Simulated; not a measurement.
# AlP (P6_3mc): a series of runs

One crystal, AlP, is run at these levels: LDA; tasks: single point, equation of state.

Everything below comes from runs of the program. Logs are shortened: lines on timing, memory, paths and dates and some standing lists are left out, and cuts for length are marked.

## 1. The crystal as given

It takes space group P6_3mc (No. 186, hexagonal). The conventional cell has a = 3.863 Å, b = 3.863 Å, c = 6.341 Å, α = 90.00°, β = 90.00°, γ = 120.00°. P (site symmetry 3m) has 4 Al at 2.37 to 2.38 Å as nearest neighbours. Al (site symmetry 3m) has 4 P at 2.37 to 2.38 Å as nearest neighbours.

Measurements of this composition are mostly on another form, of space group No. 216.

## 2. Single point, LDA, 19.26 Å³/atom (volume scaled by 0.94)

input.yaml reads:

```yaml
crystal:
  lattice:
    - [3.7846140713, 0.0, 0.0]
    - [-1.8923070357, 3.2775719293, 0.0]
    - [0.0, 0.0, 6.2119896189]
  atoms:
    - { symbol: P, position: [0.6666666667, 0.3333333333, 0.874931] }
    - { symbol: P, position: [0.3333333333, 0.6666666667, 0.374931] }
    - { symbol: Al, position: [0.6666666667, 0.3333333333, 0.500069] }
    - { symbol: Al, position: [0.3333333333, 0.6666666667, 6.9e-05] }
kpoints:
  mp_grid: { grid: [8, 8, 4] }
scf:
  occupations: { method: fermi_dirac, width: 0.05 }
hamiltonian:
  xc: lda
  pseudopotentials: { kind: all_electron, lapw: { basis_error: 0.002 } }
output:
  forces: true
  stress: true
  eigenvalues: true
```

Potentials or basis: all-electron LAPW, scalar-relativistic.

Run with:

```sh
$ dft run input.yaml --threads 2 --pin off --max-ram 6144MiB --backend cpu --events-out ev --progress --plain --runs-dir out
```

Log:

```text
Warning: RAYON_NUM_THREADS=2 ignored (pool sized by the plan → 2); use --threads N
LAPW: plane waves up to 7.383 Å⁻¹, error target 2.0e-3 eV per atom; small_component_spin mean_spin; Al in spheres of 1.190 Å, 11 of its electrons in bands, Dirac shells []; P in spheres of 1.129 Å, 13 of its electrons in bands, Dirac shells [] (how accurate: hamiltonian.pseudopotentials.lapw.basis_error, Limitations)
Engine: dft, x86_64-unknown-linux-gnu
Pseudopotentials: kind: all_electron
Pseudopotential: P, LAPW, valence charge 13, lapw/all_electron/scalar/gaussian/P, Koelling and Harmon's equation, gaussian nucleus
Pseudopotential: Al, LAPW, valence charge 11, lapw/all_electron/scalar/gaussian/Al, Koelling and Harmon's equation, gaussian nucleus
Functional definition: SPW92
  exchange = slater_x
  correlation = pw_c
Crystal: 4 atoms, lattice volume = 77.056 Å³
Basis set: ecut = 207.66433419266787 eV, 549 PW (Γ), exchange–correlation at level 2
Bands: 29, of which v1, the nominal top of the filled ones, is band 24 counted from 1 (23 counted from 0)
Symmetry: 12 space group operations
Space group: P63mc (ITA 186), of the structure as read, at distance tolerance 4.3e-5 Å
k-points: 30 of 256 (time reversal used)
Non-local potential: P, projectors of the file, none
Non-local potential: Al, projectors of the file, none
Initial density: superposition of atomic densities (chi_scale 0.1, normalization cell, long waves kept (reshape's long-wave potential 0.00 eV rms))
Initial wavefunctions: plane waves of lowest kinetic energy (no species holds an atomic orbital)
Functional: x = slater, c = lda
iter 1 solved again at ethr=5.34e-3 eV; its pass at ethr=1.00e-1 eV (dr2=2.56e0 eV) is discarded
SCF iter   1: F=—  HF=-31727.830641 eV  |F-HF|=—  |Δ(HF+E_count)|=         —  Δρ=4.80e-2  dr2=2.57e0  ethr=5.34e-3  ⟨swp⟩=2.0  Hψ=6243  notcnv=0
preconditioner: auto → Resta (q_TF=auto, 2.521 Å⁻¹)  ε∞=4.3  [insulator: Δε(μ)=2.478 eV  Ē_g=9.357 eV  σ=0.050 eV  W_gap=1.00  n_scr=22 (ndim 8)  ℏωp=16.9 eV  f_vac=0.000  D(μ)=0.00/eV (n_scr^D=0)  ε∞_Penn≈4.3]
SCF iter   2: F=—  HF=-31727.161443 eV  |F-HF|=—  |Δ(HF+E_count)|=   6.69e-1  Δρ=2.55e-2  dr2=6.97e-1  ethr=5.34e-3  ⟨swp⟩=2.0  Hψ=2460  notcnv=0
iter 3 solved again at ethr=1.19e-4 eV; its pass at ethr=1.45e-3 eV (dr2=5.73e-2 eV) is discarded
SCF iter   3: F=—  HF=-31726.974744 eV  |F-HF|=—  |Δ(HF+E_count)|=   1.87e-1  Δρ=6.67e-3  dr2=5.65e-2  ethr=1.19e-4  ⟨swp⟩=2.0  Hψ=4340  notcnv=0
SCF iter   4: F=—  HF=-31726.963375 eV  |F-HF|=—  |Δ(HF+E_count)|=         —  Δρ=1.26e-3  dr2=1.57e-3  ethr=1.18e-4  ⟨swp⟩=2.3  Hψ=2471  notcnv=0
the basis was enlarged: its passes take 2.5 MiB over the memory plan, 2 of 2 planned eigensolver slots
SCF iter   5: F=—  HF=-31726.963208 eV  |F-HF|=—  |Δ(HF+E_count)|=   1.67e-4  Δρ=4.23e-4  dr2=1.58e-4  ethr=3.26e-6  ⟨swp⟩=2.3  Hψ=2320  notcnv=0
SCF iter   6: F=—  HF=-31726.963270 eV  |F-HF|=—  |Δ(HF+E_count)|=   6.20e-5  Δρ=7.47e-5  dr2=6.56e-6  ethr=3.29e-7  ⟨swp⟩=2.3  Hψ=2321  notcnv=0
SCF iter   7: F=—  HF=-31726.963267 eV  |F-HF|=—  |Δ(HF+E_count)|=   2.85e-6  Δρ=2.32e-5  dr2=5.35e-7  ethr=1.37e-8  ⟨swp⟩=3.0  Hψ=2456  notcnv=0
SCF iter   8: F=-31726.963268 eV  HF=-31726.963268 eV  |F-HF|=1.08e-8  |Δ(HF+E_count)|=   2.03e-7  Δρ=6.07e-6  dr2=3.09e-8  ethr=1.11e-9  ⟨swp⟩=2.9  Hψ=2357  notcnv=0
SCF 1 converged in 8 iterations: F = -31726.963268 eV  dr2 = 3.09e-8
SCF converged after 8 iterations
Free energy (F): -31726.963268 eV
Harris-Foulkes:  -31726.963268 eV  (|F-HF|=1.08e-8)
Internal energy: -31726.963268 eV  (E = F + TS)
E sigma→0 (E₀):  -31726.963268 eV
Fermi energy:    7.698059 eV
--- Per-component energies (eV) ---
  E_band       = -2990.371354
  E_kinetic    = 31795.560784
  E_xc         = -2167.505697
  E_electrostatic = -61355.018355  (all electrons and nuclei)
  E_smearing   = -0.000000  (= −TS)
  E_closure    = 0.000000  (closes the sum)
  E_atoms      = -31704.212986  (free atoms, spherical and without spin; not in F)
  Σ components = -31726.963268   (vs F -31726.963268, Δ=0.00e0)
  Basis errors (estimates in eV, not in F): energy 9.2e-4 per atom: plane waves 8.5e-4 (5.1e-4 summed), levels above the bands 2.9e-36, relativity 2.6e-9, radial functions 6.5e-5, core shells 1.8e-13; eigenvalues (radial functions only) 1.9e-6; not estimated: angular momenta, meshes, grids; target (lapw.basis_error) 2.0e-3; muffin-tin radii Al 1.190 Å, P 1.129 Å
--- Forces (eV/Å), atoms counted from 1 ---
  atom   1  P      0.00000000     0.00000000    -0.00901495
  atom   2  P     -0.00000000    -0.00000000    -0.00901495
  atom   3  Al     0.00000000     0.00000000     0.00901593
  atom   4  Al    -0.00000000    -0.00000000     0.00901593
  max |Σ_I F_I| component: 1.95e-6 eV/Å
--- Stress (GPa, compression-positive) ---
        3.854897       0.000000      -0.000000
        0.000000       3.854897      -0.000000
       -0.000000      -0.000000       3.951637
  P = ⅓ Tr σ = 3.8871 GPa (38.871 kbar)
--- Band table (eV; the first three rows and the last of 30) ---
  k-point 0: bands = ["-159.0660", "-159.0660", "-110.3975", "-110.3975", "-110.3941", "-110.3941", "-110.3941", "-110.3941", "-94.8093", "-94.8093", "-57.0092", "-57.0087", "-57.0072", "-57.0072", "-57.0071", "-57.0071", "-5.1271", "-3.2908", "0.8761", "5.8450", "5.8450", "6.7082", "6.8318", "6.8318", "9.2901", "10.4035", "11.0316", "11.0316", "11.5712"]
  k-point 1: bands = ["-159.0660", "-159.0660", "-110.3975", "-110.3975", "-110.3941", "-110.3941", "-110.3941", "-110.3941", "-94.8093", "-94.8093", "-57.0091", "-57.0087", "-57.0072", "-57.0072", "-57.0071", "-57.0071", "-4.9425", "-3.7066", "1.6471", "5.4338", "5.9667", "5.9667", "6.6593", "6.6593", "9.5118", "10.9345", "11.1332", "11.1332", "11.8242"]
  k-point 2: bands = ["-159.0660", "-159.0660", "-110.3975", "-110.3975", "-110.3941", "-110.3941", "-110.3941", "-110.3941", "-94.8093", "-94.8093", "-57.0089", "-57.0089", "-57.0072", "-57.0072", "-57.0072", "-57.0072", "-4.4201", "-4.4201", "3.3886", "3.3886", "6.2881", "6.2881", "6.2881", "6.2881", "10.1374", "10.1374", "11.5459", "11.5459", "11.5459"]
  k-point 29: bands = ["-159.0660", "-159.0660", "-110.3975", "-110.3975", "-110.3941", "-110.3941", "-110.3941", "-110.3941", "-94.8093", "-94.8093", "-57.0089", "-57.0089", "-57.0075", "-57.0075", "-57.0074", "-57.0074", "-2.7527", "-2.7527", "1.2899", "1.2899", "3.3026", "3.3026", "5.4856", "5.4856", "9.8223", "9.8223", "11.5505", "11.5505", "12.9351"]
```

Run time: 59 s. Hardware: 2 threads of Intel Xeon at 2.50GHz (Skylake/Cascade Lake), shared host; peak memory 0.33 GiB.

Results:

```
Free energy            : -31726.9633 eV
Pressure               : 3.9 GPa
Largest force          : 0.009 eV/Å
Band gap on the k mesh : 1.74 eV, indirect (least direct gap 2.46 eV)
```

## 3. Single point, LDA, 19.67 Å³/atom (volume scaled by 0.96)

Edit input.yaml of step 2 so:

```diff
@@ -2,5 +2,5 @@
   lattice:
-    - [3.7846140713, 0.0, 0.0]
-    - [-1.8923070357, 3.2775719293, 0.0]
-    - [0.0, 0.0, 6.2119896189]
+    - [3.8112671612, 0.0, 0.0]
+    - [-1.9056335806, 3.3006541822, 0.0]
+    - [0.0, 0.0, 6.2557374661]
   atoms:
```

Potentials or basis: all-electron LAPW, scalar-relativistic.

Run with:

```sh
$ dft run input.yaml --threads 2 --pin off --max-ram 6144MiB --backend cpu --events-out ev --progress --plain --runs-dir out
```

Run time: 63 s. Hardware: 2 threads of Intel Xeon at 2.50GHz (Skylake/Cascade Lake), shared host; peak memory 0.33 GiB.

It converged, with:

| Quantity | Value |
| --- | --- |
| Free energy | -31726.9918 eV |
| Pressure | 1.8 GPa |
| Largest force | 0.005 eV/Å |
| Band gap on the k mesh | 1.76 eV, indirect (least direct gap 2.39 eV) |

## 4. Single point, LDA, 20.08 Å³/atom (volume scaled by 0.98)

Edit input.yaml of step 3 so:

```diff
@@ -2,5 +2,5 @@
   lattice:
-    - [3.8112671612, 0.0, 0.0]
-    - [-1.9056335806, 3.3006541822, 0.0]
-    - [0.0, 0.0, 6.2557374661]
+    - [3.8375525929, 0.0, 0.0]
+    - [-1.9187762965, 3.3234180339, 0.0]
+    - [0.0, 0.0, 6.2988818465]
   atoms:
```

Run with:

```sh
$ dft run input.yaml --threads 2 --pin off --max-ram 6144MiB --backend cpu --events-out ev --progress --plain --runs-dir out
```

Wall time 51 s (2 threads of Intel Xeon at 2.50GHz (Skylake/Cascade Lake), shared host); peak memory 0.33 GiB.

It converged, with:

```
Free energy            : -31726.9997 eV
Pressure               : -0.2 GPa
Band gap on the k mesh : 1.78 eV, indirect (least direct gap 2.32 eV)
```

## 5. Single point, LDA, 20.49 Å³/atom

Edit input.yaml of step 4 so:

```diff
@@ -2,5 +2,5 @@
   lattice:
-    - [3.8375525929, 0.0, 0.0]
-    - [-1.9187762965, 3.3234180339, 0.0]
-    - [0.0, 0.0, 6.2988818465]
+    - [3.8634827889, 0.0, 0.0]
+    - [-1.9317413945, 3.3458742423, 0.0]
+    - [0.0, 0.0, 6.34144315]
   atoms:
```

Run with:

```sh
$ dft run input.yaml --threads 2 --pin off --max-ram 6144MiB --backend cpu --events-out ev --progress --plain --runs-dir out
```

Run time: 54 s. Hardware: 2 threads of Intel Xeon at 2.50GHz (Skylake/Cascade Lake), shared host; peak memory 0.33 GiB.

The run converged. Its results:

| Item | Value |
| --- | --- |
| Free energy | -31726.9891 eV |
| Pressure | -1.9 GPa |
| Band gap on the k mesh | 1.80 eV, indirect (least direct gap 2.26 eV) |

## 6. Single point, LDA, 20.90 Å³/atom (volume scaled by 1.02)

Edit input.yaml of step 5 so:

```diff
@@ -2,5 +2,5 @@
   lattice:
-    - [3.8634827889, 0.0, 0.0]
-    - [-1.9317413945, 3.3458742423, 0.0]
-    - [0.0, 0.0, 6.34144315]
+    - [3.8890695133, 0.0, 0.0]
+    - [-1.9445347567, 3.3680329956, 0.0]
+    - [0.0, 0.0, 6.3834406862]
   atoms:
```

Potentials or basis: all-electron LAPW, scalar-relativistic.

Run with:

```sh
$ dft run input.yaml --threads 2 --pin off --max-ram 6144MiB --backend cpu --events-out ev --progress --plain --runs-dir out
```

It took 50 s on 2 threads of Intel Xeon at 2.50GHz (Skylake/Cascade Lake), shared host; peak memory 0.32 GiB.

Results (log left out):

* Free energy: -31726.9616 eV
* Pressure: -3.4 GPa
* Largest force: 0.005 eV/Å
* Band gap on the k mesh: 1.82 eV, indirect (least direct gap 2.19 eV)

## 7. Single point, LDA, 21.31 Å³/atom (volume scaled by 1.04)

Edit input.yaml of step 6 so:

```diff
@@ -2,5 +2,5 @@
   lattice:
-    - [3.8890695133, 0.0, 0.0]
-    - [-1.9445347567, 3.3680329956, 0.0]
-    - [0.0, 0.0, 6.3834406862]
+    - [3.9143239191, 0.0, 0.0]
+    - [-1.9571619596, 3.3899039526, 0.0]
+    - [0.0, 0.0, 6.4248927612]
   atoms:
```

Run with:

```sh
$ dft run input.yaml --threads 2 --pin off --max-ram 6144MiB --backend cpu --events-out ev --progress --plain --runs-dir out
```

Wall time 51 s (2 threads of Intel Xeon at 2.50GHz (Skylake/Cascade Lake), shared host); peak memory 0.32 GiB.

Results (log left out):

```
Free energy            : -31726.9191 eV
Pressure               : -4.8 GPa
Largest force          : 0.009 eV/Å
Band gap on the k mesh : 1.83 eV, indirect (least direct gap 2.13 eV)
```

## 8. Single point, LDA, 21.72 Å³/atom (volume scaled by 1.06)

Edit input.yaml of step 7 so:

```diff
@@ -2,5 +2,5 @@
   lattice:
-    - [3.9143239191, 0.0, 0.0]
-    - [-1.9571619596, 3.3899039526, 0.0]
-    - [0.0, 0.0, 6.4248927612]
+    - [3.9392565908, 0.0, 0.0]
+    - [-1.9696282954, 3.4114962797, 0.0]
+    - [0.0, 0.0, 6.4658167484]
   atoms:
```

Run with:

```sh
$ dft run input.yaml --threads 2 --pin off --max-ram 6144MiB --backend cpu --events-out ev --progress --plain --runs-dir out
```

Wall time 50 s (2 threads of Intel Xeon at 2.50GHz (Skylake/Cascade Lake), shared host); peak memory 0.32 GiB.

The run converged. Its results:

| Item | Value |
| --- | --- |
| Free energy | -31726.8630 eV |
| Pressure | -6.1 GPa |
| Largest force | 0.012 eV/Å |
| Band gap on the k mesh | 1.85 eV, indirect (least direct gap 2.07 eV) |

## 9. Equation of state, LDA

Potentials or basis: all-electron LAPW, scalar-relativistic.

This step only gathers the single runs of the series.

What came out:

* Equilibrium volume: 20.05 Å³/atom
* Bulk modulus at fixed shape and positions: 90 GPa
* Pressure derivative of the bulk modulus: 4.2

Energy against volume, from the lowest point:
```
volume (Å³/atom)  energy (meV/atom)
          19.264               9.12
          19.674               1.97
          20.084               0.00
          20.494               2.67
          20.903               9.54
          21.313              20.17
          21.723              34.19
```

Caveat: the cell was scaled at fixed shape and fractional positions, which overstates the stiffness of a crystal with free parameters, most of all of layers and chains.
